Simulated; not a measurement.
Runs of the program on Sn. Symmetry: Fd-3m, No. 227, cubic system. Conventional cell: a = 6.467 Å, b = 6.467 Å, c = 6.467 Å, α = 90.00°, β = 90.00°, γ = 90.00°. Around Sn (site symmetry -43m) lie 4 Sn at 2.80 Å. This isn't the form of Sn at room conditions, which is tetragonal (white tin).

```csv
task,level,cell,cutoff (eV),pressure (GPa)
single point,PBEsol,"atoms moved at random, drawn with an rms of 0.05 Å",268,1.7
band structure,r2SCAN,as given,257,(a)
band structure,PBEsol,as given,257,1.5
band structure,PBE,as given,257,3.8
```

Alike in all rows: potentials or basis all-electron LAPW, scalar-relativistic; no spin polarisation; k mesh 7 × 7 × 7; smearing fermi-dirac 0.05 eV; basis error allowed 0.001 eV/atom.

Q: Estimate the missing entries.

A: (a) 2.2.

Cost: 4 timed runs behind this (inputs of 2 atoms) took 10 to 71 s of wall time each, on one thread of AMD EPYC 7R43 (Zen 3) or Arm Neoverse V1. The hosts were shared, so the times are rough. The program was a development build.
